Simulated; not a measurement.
Crystal: CaSb2.

```
Sb Ca
1.0
     4.69673    0.00000    0.00000
     0.00000    4.27080    0.00000
    -2.02930    0.00000    8.76930
Sb Ca
4 2
Direct
  0.95001 0.75000 0.38303
  0.04999 0.25000 0.61697
  0.19961 0.75000 0.98053
  0.80039 0.25000 0.01947
  0.59071 0.75000 0.71222
  0.40929 0.25000 0.28778
```

The cell is a database's computed one.

```yaml
Program: an electronic-structure code
Task: relaxation of cell and atoms
Functional: PBE
Dispersion: D3(BJ)-ATM
Potentials_or_basis: built-in PAW
Cutoff: "420 eV (not typed: the program's choice for these potentials)"
k_mesh: 6 × 6 × 3
Occupations: fermi-dirac, width 0.05 eV
Spin: no spin polarisation
```

At the start: volume 29.32 Å³/atom.

Problem. How do energy, volume and symmetry change on relaxing?

Solution. It ends after 8 steps and the volume is 27.17 Å³/atom (-7.3 %); space group Cmcm (No. 63, to 0.05 Å).

The path:
```
step  energy change (eV)  largest force (eV/Å)  volume (Å³)
   1              0.0000                0.3400       175.90
   2             -0.1088                0.2014       163.42
   3             -0.1386                0.1021       163.94
   4             -0.1507                0.0803       163.17
   5             -0.1536                0.0340       163.07
   6             -0.1541                0.0128       163.04
   7             -0.1541                0.0024       163.01
   8             -0.1521                0.0024       163.01
```

Final structure:
```
Sb Ca
1.0
     4.54957    0.00000   -0.08198
     0.00000    4.28395    0.00000
    -2.11878    0.00000    8.40203
Sb Ca
4 2
Direct
  0.93599 0.75000 0.37612
  0.06401 0.25000 0.62388
  0.24396 0.75000 0.98738
  0.75604 0.25000 0.01262
  0.60316 0.75000 0.70397
  0.39684 0.25000 0.29603
```

Caveat: the plane-wave basis is chosen anew once the cell has moved, so the energies of steps on either side of that aren't comparable; pairwise dispersion overbinds metals, which lowers pressure and volume.

Run time: the run behind this (6 atoms in its input) needed 1.8 min (wall time) on 2 threads of Arm Neoverse V1, with a peak memory of 0.59 GiB. Command: `dft run input.yaml --threads 2 --pin off --max-ram 5632MiB --backend cpu --events-out ev --progress --plain --runs-dir out`. The host was shared, so the time is rough. The program was a development build.
